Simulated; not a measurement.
## CeCoSi: single point with PBEsol

CeCoSi:

```
Ce Co Si
1.0
     4.02433    0.00000    0.00000
     0.00000    4.02433    0.00000
     0.00000    0.00000    6.84343
Ce Co Si
2 2 2
Direct
  0.50000 0.00000 0.68323
  0.00000 0.50000 0.31677
  0.50000 0.50000 0.00000
  0.00000 0.00000 0.00000
  0.50000 0.00000 0.16937
  0.00000 0.50000 0.83063
```

The cell is a database's computed one.

| Quantity | Value |
| --- | --- |
| Program | unnamed code |
| Task | single point |
| Functional | PBEsol |
| Potentials or basis | built-in PAW |
| Cutoff | 420 eV (not typed: the program's choice for these potentials) |
| k mesh | 7 × 7 × 4 |
| Occupations | fermi-dirac, width 0.05 eV |
| Spin | collinear spin, random start |
| Starting moments | [-0.35, 0.57, 1.38, -0.65, 0.0, 0.0] μB |

```
Pressure               : -4.0 GPa
Band gap on the k mesh : none (metal or under the smearing width)
Net moment             : 2.46 μB per cell
Absolute moment        : 2.63 μB per cell
Site moments           : Ce +0.60; Co +0.47; Si -0.01 μB
```

Stress tensor (GPa, compression positive):
```
-4.51  0.00  0.00
 0.00 -4.51  0.00
 0.00  0.00 -3.13
```

Levels at points of the mesh, in eV from the Fermi level:
Spin up:
```tsv
k point	band 32	band 33	band 34	band 35	band 36	band 37
(0.00, 0.00, 0.00)	-0.42	-0.35	-0.24	-0.01	-0.01	0.32
(0.00, 0.00, -0.50)	-0.83	0.01	0.11	0.13	0.13	0.19
```
Spin down:
| k point | band 30 | band 31 | band 32 | band 33 | band 34 | band 35 |
| --- | --- | --- | --- | --- | --- | --- |
| (0.00, 0.00, 0.00) | -0.47 | -0.16 | 0.01 | 0.14 | 0.17 | 0.39 |
| (0.00, 0.00, -0.50) | -0.79 | -0.78 | 0.14 | 0.47 | 0.47 | 0.53 |

Run time: 99 s on 2 threads of Arm Neoverse V1, on a shared host, peak memory 0.71 GiB.

Caveat: the magnetic or orbital state may not be the lowest; spin-orbit coupling is left out, which moves the levels of the heavy elements; without U or exact exchange the f levels are misplaced, which can close gaps and shift moments and volumes; the PAW data sets come from PBE, with cores solved anew for the run's functional, which leaves a small shift of forces and pressure; the starting moments weren't kept. The state reached can hang on the start; a lower one may exist.
